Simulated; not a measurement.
Runs of the program on HgS. The structure is cubic, space group F-43m (No. 216). Conventional cell: a = 5.852 Å, b = 5.852 Å, c = 5.852 Å, α = 90.00°, β = 90.00°, γ = 90.00°. Hg (site symmetry -43m) has 4 S at 2.53 Å as nearest neighbours. S (site symmetry -43m) is surrounded by 4 Hg at 2.53 Å. Measurements of this composition are mostly on another form, of space group No. 152.

| task | level | cell | k mesh | cutoff (eV) | smearing | gap on the mesh (eV) | pressure (GPa) | relaxed volume (Å³/atom) |
| --- | --- | --- | --- | --- | --- | --- | --- | --- |
| single point | LDA | as given | 8 × 8 × 8 | 249 | gaussian 0.02 eV | none | (a) | - |
| elastic constants | PBEsol | as given | 6 × 6 × 6 | 267 | fermi-dirac 0.05 eV | none | 0.8 | - |
| relaxation of cell and atoms | PBEsol | relaxed | 8 × 8 × 8 | - | fermi-dirac 0.05 eV | - | 0.0 | 25.38 |
| relaxation of cell and atoms | revPBE+D4 | relaxed | 8 × 8 × 8 | - | fermi-dirac 0.05 eV | - | 0.0 | 25.79 |

Alike in all rows: potentials or basis all-electron LAPW, scalar-relativistic; no spin polarisation; basis error allowed 0.001 eV/atom.

Problem. Estimate the missing entries.

Solution. (a) -1.3.

Caveats: the k mesh is thin for a metal, which can move the energy by tens of meV per atom (some runs); a metal's response needs a denser mesh (some runs); elastic constants of metals need much finer meshes, so these are rough (some runs).

A k mesh can miss the band edges, and the runs leave out spin-orbit coupling on Hg.

A gap of «none» marks a metal or a gap under the smearing width.

Runs at the PBE level aren't shown here.

Wall time of the runs with 2 atoms in the input: LDA single point, 17 s; PBEsol cell relaxation, 33 s; revPBE+D4 cell relaxation, 33 s; PBEsol elastic-constant run, 1.7 min. They ran on one thread of Arm Neoverse V1. Launch command: `dft run input.yaml --threads 1 --pin off --max-ram 3072MiB --backend cpu --events-out ev --progress --plain --runs-dir out`. This isn't a like-for-like benchmark. The hosts were shared, so the times are rough. The program was a development build.
